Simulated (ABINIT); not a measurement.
# HgS (Fm-3m) in ABINIT: a series of runs, part 2 of 2

ABINIT 10.8.3 (patched build).

## 4. Band structure, PBEsol

File run.abi:

```
# Datasets: ground state, then fixed potential
ndtset 2

# Pseudopotentials
pp_dirpath "./"
pseudos "Hg.GGA_PBE-JTH.xml, S.GGA_PBE-JTH.xml"

# Structure
acell 7.4582533622 7.4582533622 7.4582533622
rprim
     0.0000000000     0.7071067812     0.7071067812
     0.7071067812     0.0000000000     0.7071067812
     0.7071067812     0.7071067812     0.0000000000
ntypat 2
znucl 80 16
natom 2
typat 1 2
xred
     0.0000000000     0.0000000000     0.0000000000
     0.5000000000     0.5000000000     0.5000000000

# Plane-wave basis
ecut 20.0
pawecutdg 40.0

# Exchange and correlation
ixc -116133

# Bands and occupations
occopt 3
tsmear 0.00183747

# SCF cycle
nstep 100

# Output
iomode 3
prtwf 0
prteig 0
prtebands 0
prtden1 1

# Dataset 1
kptopt1 1
ngkpt1 8 8 8
nshiftk1 1
shiftk1 0.0 0.0 0.0
nband1 13
tolvrs1 1.0e-9

# Dataset 2: bands along G-X-W-K-G-L-U-W-L-K
iscf2 -2
getden2 1
nband2 17
nbdbuf2 2
tolwfr2 1.0e-12
kptopt2 -9
ndivsm2 6
prteig2 1
kptbounds2
     0.0000000000     0.0000000000     0.0000000000
     0.5000000000     0.0000000000     0.5000000000
     0.5000000000     0.2500000000     0.7500000000
     0.3750000000     0.3750000000     0.7500000000
     0.0000000000     0.0000000000     0.0000000000
     0.5000000000     0.5000000000     0.5000000000
     0.6250000000     0.2500000000     0.6250000000
     0.5000000000     0.2500000000     0.7500000000
     0.5000000000     0.5000000000     0.5000000000
     0.3750000000     0.3750000000     0.7500000000
```

Potentials or basis: JTH PAW PBE v2.0.

The run is started by

```bash
> abinit run.abi > log 2>&1
```

run.abo:

```text
.Version 10.8.3 of ABINIT
 DATASET    1 : space group Fm -3 m (#225); Bravais cF (face-center cubic)
================================================================================
 Values of the parameters that define the memory need for DATASET  1.
     intxc =       0    ionmov =       0      iscf =      17    lmnmax =      18
     lnmax =       6     mgfft =      30  mpssoang =       3    mqgrid =    3001
     natom =       2  nloc_mem =       2    nspden =       1   nspinor =       1
    nsppol =       1      nsym =      48    n1xccc =       1    ntypat =       2
    occopt =       3   xclevel =       2
       mpw =        1283          nfft =       27000          nkpt =          29
 PAW method is used; the additional fine FFT grid is defined by:
   mgfftf=        45    nfftf =     91125
================================================================================
================================================================================

 DATASET    2 : space group Fm -3 m (#225); Bravais cF (face-center cubic)
================================================================================
 Values of the parameters that define the memory need for DATASET  2.
     intxc =       0    ionmov =       0      iscf =      -2    lmnmax =      18
     lnmax =       6     mgfft =      30  mpssoang =       3    mqgrid =    3001
     natom =       2  nloc_mem =       2    nspden =       1   nspinor =       1
    nsppol =       1      nsym =      48    n1xccc =       1    ntypat =       2
    occopt =       3   xclevel =       2
       mpw =        1279          nfft =       27000          nkpt =         103
 PAW method is used; the additional fine FFT grid is defined by:
   mgfftf=        45    nfftf =     91125
================================================================================
================================================================================

--------------------------------------------------------------------------------
------------- Echo of variables that govern the present computation ------------
--------------------------------------------------------------------------------
 -outvars: echo values of preprocessed input variables --------
            acell      7.4582533622E+00  7.4582533622E+00  7.4582533622E+00 Bohr
              amu      2.00590000E+02  3.20660000E+01
             ecut      2.00000000E+01 Hartree
           getden1          0
           getden2          1
             iscf1         17
             iscf2         -2
                       outvar_i_n : Printing only first  50 k-points.
              ixc     -116133
           jdtset        1    2
                       outvar_i_n : Printing only first  50 k-points.
           kptopt1          1
           kptopt2         -9
         kptrlatt        8    0    0      0    8    0      0    0    8
          kptrlen1     5.96660269E+01
          kptrlen2     3.00000000E+01
            natom           2
            nband1         13
            nband2         17
           nbdbuf1          0
           nbdbuf2          2
           ndtset           2
           ndivsm1          0
           ndivsm2          6
            ngfft          30      30      30
          ngfftdg          45      45      45
             nkpt1         29
             nkpt2        103
            nstep         100
             nsym          48
           ntypat           2
           occopt           3
[... 978 lines left out ...]
 Non-SCF case, kpt  102 (  0.38750  0.38750  0.72500), residuals and eigenvalues=
  7.46E-13  6.91E-13  9.76E-13  9.51E-13  7.53E-13  6.32E-13  6.47E-13  2.66E-13
  2.94E-13  8.13E-13  6.55E-13  8.53E-13  4.75E-13  6.52E-13  5.67E-13  4.52E-09
  9.54E-06
 -2.8445E-01 -7.9212E-02 -7.5889E-02 -6.4483E-02 -5.3386E-02 -4.6456E-02
  3.1957E-03  3.5589E-02  1.1131E-01  1.9788E-01  3.8438E-01  4.4414E-01
  4.5385E-01  5.4238E-01  6.0383E-01  7.0045E-01  7.5357E-01
 Non-SCF case, kpt  103 (  0.37500  0.37500  0.75000), residuals and eigenvalues=
  9.63E-13  8.70E-13  8.38E-13  9.92E-13  6.55E-13  2.84E-13  5.25E-13  3.36E-13
  7.47E-13  9.46E-13  8.71E-13  8.83E-13  5.06E-13  3.50E-13  8.86E-13  1.94E-10
  1.23E-04
 -2.8497E-01 -7.7852E-02 -7.4018E-02 -6.2667E-02 -5.2977E-02 -4.3854E-02
  9.5159E-03  2.5528E-02  1.0491E-01  1.8756E-01  3.9005E-01  4.4981E-01
  4.6523E-01  5.3683E-01  6.0978E-01  7.0001E-01  7.5851E-01

--- !ResultsGS
iteration_state: {dtset: 2, }
comment   : Summary of ground state results
lattice_vectors:
- [  0.0000000,   5.2737815,   5.2737815, ]
- [  5.2737815,   0.0000000,   5.2737815, ]
- [  5.2737815,   5.2737815,   0.0000000, ]
lattice_lengths: [   7.45825,    7.45825,    7.45825, ]
lattice_angles: [ 60.000,  60.000,  60.000, ] # degrees, (23, 13, 12)
lattice_volume:   2.9335696E+02
convergence: {deltae:  0.000E+00, res2:  0.000E+00, residm:  9.994E-13, diffor:  0.000E+00, }
etotal    :  -5.25615024E+01
entropy   :   0.00000000E+00
fermie    :   1.59888595E-01
cartesian_stress_tensor: null
pressure_GPa: null
xred      :
- [  0.0000E+00,   0.0000E+00,   0.0000E+00, Hg]
- [  5.0000E-01,   5.0000E-01,   5.0000E-01,  S]
cartesian_forces: null
force_length_stats: {min: null, max: null, mean: null, }
...

 Integrated electronic density in atomic spheres:
 ------------------------------------------------
 Atom  Sphere_radius  Integrated_density
    1        2.40020          9.86481472
    2        1.90380          3.46024537

================================================================================

 ----iterations are completed or convergence reached----

 Mean square residual over all n,k,spin=   67.405E-14; max=  99.943E-14
 reduced coordinates (array xred) for    2 atoms
       0.000000000000      0.000000000000      0.000000000000
       0.500000000000      0.500000000000      0.500000000000

 cartesian coordinates (angstrom) at end:
    1      0.00000000000000     0.00000000000000     0.00000000000000
    2      2.79076499817449     2.79076499817449     2.79076499817449
 length scales=  7.458253362200  7.458253362200  7.458253362200 bohr
              =  3.946737709739  3.946737709739  3.946737709739 angstroms
 Eigenvalues (hartree) for nkpt= 103  k points:
 kpt#   1, nband= 17, wtk=  1.00000, kpt=  0.0000  0.0000  0.0000 (reduced coord)
  -0.32427   -0.06697   -0.06697   -0.06697   -0.06689   -0.06689    0.11451    0.11451
   0.11451    0.12335    0.50723    0.50723    0.50723    0.55144    0.55749    0.55749
   0.55749
 kpt#   2, nband= 17, wtk=  1.00000, kpt=  0.0294  0.0000  0.0294 (reduced coord)
  -0.32390   -0.06739   -0.06705   -0.06690   -0.06690   -0.06683    0.10236    0.11428
   0.11428    0.13716    0.50230    0.50418    0.50418    0.54150    0.55761    0.56202
   0.56202
 kpt#   3, nband= 17, wtk=  1.00000, kpt=  0.0588  0.0000  0.0588 (reduced coord)
  -0.32280   -0.06888   -0.06729   -0.06668   -0.06668   -0.06668    0.08857    0.11360
   0.11360    0.15584    0.49189    0.49741    0.49741    0.51095    0.57173    0.57324
   0.57324
 kpt#   4, nband= 17, wtk=  1.00000, kpt=  0.0882  0.0000  0.0882 (reduced coord)
  -0.32102   -0.07122   -0.06769   -0.06642   -0.06632   -0.06632    0.07663    0.11244
   0.11244    0.17550    0.47777    0.48031    0.49005    0.49005    0.58791    0.58791
   0.58947
 kpt#   5, nband= 17, wtk=  1.00000, kpt=  0.1176  0.0000  0.1176 (reduced coord)
[... 381 lines left out ...]
   0.12585    0.22165    0.36215    0.42701    0.43523    0.55924    0.59918    0.67666
   0.71880
 kpt# 101, nband= 17, wtk=  1.00000, kpt=  0.4000  0.4000  0.7000 (reduced coord)
  -0.28403   -0.08121   -0.07784   -0.06706   -0.05378   -0.04936   -0.00374    0.05056
   0.11836    0.20923    0.37504    0.43905    0.44087    0.55031    0.60044    0.69205
   0.73531
 kpt# 102, nband= 17, wtk=  1.00000, kpt=  0.3875  0.3875  0.7250 (reduced coord)
  -0.28445   -0.07921   -0.07589   -0.06448   -0.05339   -0.04646    0.00320    0.03559
   0.11131    0.19788    0.38438    0.44414    0.45385    0.54238    0.60383    0.70045
   0.75357
 kpt# 103, nband= 17, wtk=  1.00000, kpt=  0.3750  0.3750  0.7500 (reduced coord)
  -0.28497   -0.07785   -0.07402   -0.06267   -0.05298   -0.04385    0.00952    0.02553
   0.10491    0.18756    0.39005    0.44981    0.46523    0.53683    0.60978    0.70001
   0.75851

== END DATASET(S) ==============================================================
================================================================================

 -outvars: echo values of variables after computation  --------
            acell      7.4582533622E+00  7.4582533622E+00  7.4582533622E+00 Bohr
           etotal1    -5.2561502396E+01
            fcart1    -0.0000000000E+00 -0.0000000000E+00 -0.0000000000E+00
                      -0.0000000000E+00 -0.0000000000E+00 -0.0000000000E+00
            rprim      0.0000000000E+00  7.0710678120E-01  7.0710678120E-01
                       7.0710678120E-01  0.0000000000E+00  7.0710678120E-01
                       7.0710678120E-01  7.0710678120E-01  0.0000000000E+00
           strten1     1.6171020244E-04  1.6171020244E-04  1.6171020244E-04
                       0.0000000000E+00  0.0000000000E+00  0.0000000000E+00
           xangst      0.0000000000E+00  0.0000000000E+00  0.0000000000E+00
                       2.7907649982E+00  2.7907649982E+00  2.7907649982E+00
             xred      0.0000000000E+00  0.0000000000E+00  0.0000000000E+00
                       5.0000000000E-01  5.0000000000E-01  5.0000000000E-01
 Calculation completed.
```

Results:

* Free energy: -1430.2713 eV
* Pressure: -4.8 GPa
* Band gap on the k mesh: none (metal or under the smearing width)
* Valence electrons inside the program's atomic spheres: Hg 9.86; S 3.46

Levels at the corners of the path, in eV from the Fermi level:
```
point  band 6  band 7  band 8  band 9  band 10  band 11  band 12  band 13
    Γ   -6.17   -1.23   -1.23   -1.23    -0.99     9.45     9.45     9.45
    X   -5.17   -4.40   -2.48   -2.48    -1.74     6.54     8.86    10.41
    W   -5.35   -3.65   -3.27   -3.27     2.11     6.18     7.25     7.25
    K   -5.54   -4.09   -3.66   -1.50     0.75     6.26     7.89     8.31
    Γ   -6.17   -1.23   -1.23   -1.23    -0.99     9.45     9.45     9.45
    L   -5.84   -4.86    0.11    0.11     3.02     4.67     5.50     5.50
    U   -5.54   -4.09   -3.66   -1.50     0.75     6.26     7.89     8.31
    W   -5.35   -3.65   -3.27   -3.27     2.11     6.18     7.25     7.25
    L   -5.84   -4.86    0.11    0.11     3.02     4.67     5.50     5.50
    K   -5.54   -4.09   -3.66   -1.50     0.75     6.26     7.89     8.31
```

Caveat: the PAW data sets were made with another functional, which shifts forces and pressure a little; spin-orbit coupling is left out, which moves the levels of the heavy elements.

## 5. Summary

```csv
task,level,cutoff (eV),fine-grid cutoff,gap on the mesh (eV),pressure (GPa)
band structure,SOGGA,544,1088.46 eV,none,-6.1
equation of state,PBE,707,1306.15 eV,-,-
band structure,PBEsol,544,1088.46 eV,none,-4.8
```

Alike in all rows: potentials or basis JTH PAW PBE v2.0; no spin polarisation; cell as given; k mesh 8 × 8 × 8; smearing fermi-dirac 0.05 eV.

Caveats: the PAW data sets were made with another functional, which shifts forces and pressure a little (some runs); spin-orbit coupling is left out, which moves the levels of the heavy elements (some runs); pressures at fixed basis lie under the slope of the energies (some runs).

Absolute energies hang on the potentials; compare differences alone.
